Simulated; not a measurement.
# Bands of Ag

```
CELL_PARAMETERS angstrom
0.00000 2.05218 2.05218
2.05218 0.00000 2.05218
2.05218 2.05218 0.00000
ATOMIC_POSITIONS crystal
Ag 0.00000 0.00000 0.00000
```

The cell is the one relaxed in the Materials Project (mp-124), not relaxed further here; entries there can be hypothetical.

Theory: DFT, r2SCAN, all-electron LAPW, scalar-relativistic.

Settings: a Γ-centred 14×14×14 k mesh, Fermi–Dirac smearing of 0.05 eV, basis error target 0.5 meV/atom, no spin polarisation.

Points in fractions of the reciprocal vectors of this cell: Γ (0, 0, 0), X (0.5, 0, 0.5), U (0.625, 0.25, 0.625), K (0.375, 0.375, 0.75), L (0.5, 0.5, 0.5), W (0.5, 0.25, 0.75). The path joins them by straight lines in the order Γ–X–U–K–Γ–L–W–X; legs that retrace an earlier one aren't tabulated. Energies are in eV from the Fermi level.

Problem. Is there a gap?

Solution. none: with an odd electron count and no spin polarisation the bands can't all be full, a metal in this set-up (spin order or a larger cell could open a gap).

Problem. List the levels between -20 and 8 eV at the symmetry points.

Solution. 
Γ: -7.79, -5.05 (×3), -4.03 (×2)
X: -6.66, -6.54, -3.28, -3.03 (×2), 1.81, 6.92
U: -6.24, -5.80, -4.31, -3.81, -3.31, 4.49, 5.48, 7.36
K: -6.24, -5.80, -4.31, -3.81, -3.31, 4.49, 5.48, 7.36
L: -6.59, -5.08 (×2), -3.24 (×2), -0.23, 3.69
W: -5.91, -5.30 (×2), -4.02, -3.03, 6.20 (×2), 7.25

Run time: the run behind this took 6.6 s of wall time on one thread (processor not recorded). The command was `dft run input.yaml --threads 1 --pin off --max-ram 2048MiB --backend cpu --events-out ev --progress --plain --runs-dir out`. The program was a development build.
